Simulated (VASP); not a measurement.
Write the native input for VASP 6.6.1 that does the following.

```yaml
Task: relaxation of cell and atoms
Functional: PBE
Potentials_or_basis: VASP PAW PBE potentials, release 54 (As, Ga_d)
Cutoff: 600 eV
k_mesh: 8 × 8 × 4
Occupations: fermi-dirac, width 0.05 eV
Spin: no spin polarisation
Further_INCAR_settings: ALGO = Normal; EDIFF = 1e-06; IBRION = 2; EDIFFG = -0.02; NSW = 40; ISIF = 3
```

The structure of GaAs lies in POSCAR:

```
GaAs
1.0
    3.9935904432      0.0000000000      0.0000000000
   -1.9967952216      3.4585507761      0.0000000000
    0.0000000000      0.0000000000      6.5861091900
As Ga
2 2
Direct
    0.6666666667      0.3333333333      0.8740159000
    0.3333333333      0.6666666667      0.3740159000
    0.6666666667      0.3333333333      0.4999841000
    0.3333333333      0.6666666667      0.9999841000
```

Measurements of this composition are mostly on another form, of space group No. 216.

The input as run:

INCAR

```
PREC = Accurate
ENCUT = 600
EDIFF = 1E-6
ISMEAR = -1
SIGMA = 0.05
LREAL = False
LASPH = True
NELM = 80
ALGO = Normal
ISIF = 3
LWAVE = False
LCHARG = False
GGA = PE
IBRION = 2
NSW = 40
EDIFFG = -0.02
```

KPOINTS

```
regular mesh
0
Gamma
  8 8 4
```

Potentials or basis: VASP PAW PBE potentials, release 54 (As, Ga_d).

Launch:

```console
$ cat potpaw_PBE.54/As/POTCAR potpaw_PBE.54/Ga_d/POTCAR > POTCAR
$ mpirun -np 1 vasp_std > vasp.out
```

It gave:

```json
{
  "Relaxed volume": "23.76 Å³/atom",
  "Relaxed cell": "a = 4.053 Å, b = 4.053 Å, c = 6.681 Å, α = 90.00°, β = 90.00°, γ = 120.00°",
  "Space group after relaxing (to 0.05 Å)": "P6_3mc (No. 186)",
  "Energy gained by relaxing": "8.9 meV/atom",
  "Ionic steps": "3",
  "Pressure after relaxing": "0.0 GPa",
  "Largest force after relaxing": "0.010 eV/Å",
  "Band gap on the k mesh": "0.15 eV, direct"
}
```

It took 3.6 min on 1 thread of AMD EPYC 7R43 64-Core Processor (Zen 3), on a shared host, peak memory 0.23 GiB.
